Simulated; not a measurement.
ZrSiTe: do energies and stresses tell the same story?

These are results of DFT PBE+D3(BJ), scalar-relativistic, plane waves, PAW, not measurements.

Plane waves to 420 eV, a k mesh through Γ of 10×10×4 on the computed 6-atom cell and Gaussian smearing (0.10 eV); no spin polarisation.

Relaxed cell: P4/nmm, a = 3.689 Å, b = 3.689 Å, c = 9.142 Å, α = 90.00°, β = 90.00°, γ = 90.00°, 6 atoms in the primitive cell. Whether it is the stable form of this composition wasn't checked.

Energies at zero smearing and pressures from the stress tensor, at volumes with shape and atoms relaxed:
```csv
V (Å³/atom),E − E(first) (meV/atom),P (GPa)
18.245,0.00,13.63
18.867,-42.91,8.70
19.489,-69.55,5.12
20.111,-83.60,2.11
20.733,-87.72,0.01
21.355,-84.31,-1.62
21.977,-75.91,-2.47
```

**Question.** Check P = −dE/dV between neighbouring volumes, and get the bulk modulus from the pressures alone.

**Answer.** With 1 eV/Å³ = 160.2 GPa:
```csv
middle V (Å³/atom),−ΔE/ΔV (GPa),mean P (GPa)
18.556,11.052,11.165
19.178,6.865,6.911
19.800,3.618,3.613
20.422,1.062,1.061
21.044,-0.880,-0.802
21.666,-2.162,-2.047
```

The two differ by 0.12 GPa at most. The mean of two end pressures misses the average over a step by about ΔV² P″/12, up to 0.10 GPa here; with that taken off 0.07 GPa remains. The stress is the derivative of the free energy, not of the energy at zero smearing, and with free energies 0.02 GPa remains. Around V = 20.733 Å³/atom, the two neighbours give B = −V ΔP/ΔV = 20.733 × 3.73 / 1.244 = 62.1 GPa, against B0 = 62.5 GPa from the Birch–Murnaghan fit of the energies.

Cost: 8 runs of about 17 core-minutes in all, on Intel Xeon Platinum 8259CL (Skylake/Cascade Lake) (shared hosts).